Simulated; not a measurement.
Runs of the program on ReSe2. The typed cell holds 12 atoms: a = 6.606 Å, b = 6.720 Å, c = 6.727 Å, α = 91.82°, β = 104.93°, γ = 118.93°.

```csv
task,level,cell,points for each segment of the path,gap on the mesh (eV),pressure (GPa),relaxed volume (Å³/atom),largest force (eV/Å)
relaxation of cell and atoms,RPBE,relaxed,-,1.21,0.0,28.84,0.01
relaxation of cell and atoms,revPBE,relaxed,-,1.21,0.0,29.72,0.01
relaxation of cell and atoms,RPBE+D4,relaxed,-,0.89,0.0,19.45,0.01
band structure,revPBE,as given,10,0.73,9.1,-,3.03
relaxation of cell and atoms,revPBE+D3(BJ),relaxed,-,0.85,0.0,19.37,0.01
band structure,BLYP,as given,10,0.74,(b),-,3.49
relaxation of cell and atoms,PBE+D4,relaxed,-,1.01,0.0,20.43,0.01
relaxation of cell and atoms,PBEsol+D4,relaxed,-,0.89,0.0,(a),-
```

Alike in all rows: potentials or basis built-in PAW; no spin polarisation; k mesh 5 × 5 × 4; cutoff (eV) 420; smearing fermi-dirac 0.05 eV.

Question: Estimate the missing entries.

Answer: (a) 19.78; (b) 14.3.

Caveats: spin-orbit coupling is left out, which moves the levels of the heavy elements; the PAW data sets come from PBE, with cores solved anew for the run's functional, which leaves a small shift of forces and pressure (some runs); odd divisions of the mesh miss points on the zone boundary, where band edges often lie, so the gap on the mesh can be too wide (some runs); the plane-wave basis is chosen anew once the cell has moved, so the energies of steps on either side of that aren't comparable (some runs); the volume moved by over 15 % (some runs); forces of over 1 eV/Å show positions far from the minimum, so gaps and moduli don't describe the material at rest (some runs); the volume moved by +39 % from the deposited cell, more than functionals usually miss (some runs).

A k mesh can miss the band edges, and the runs leave out spin-orbit coupling on Re, Se.

Timing: 8 timed runs behind this (inputs of 12 atoms) needed 65 s to 19 min of wall time each (median 9.8 min), on 4 threads of Intel Xeon at 2.5 GHz (Skylake/Cascade Lake). Among them: revPBE band structure, 65 s; BLYP band structure, 86 s; PBE+D4 cell relaxation, 8 min; revPBE+D3(BJ) cell relaxation, 12 min; RPBE cell relaxation, 15 min; revPBE cell relaxation, 19 min. Launch command: `dft run input.yaml --threads 4 --pin off --max-ram 11264MiB --backend cpu --events-out ev --progress --plain --runs-dir out`. This isn't a like-for-like benchmark. The hosts were shared, and the program was a development build.
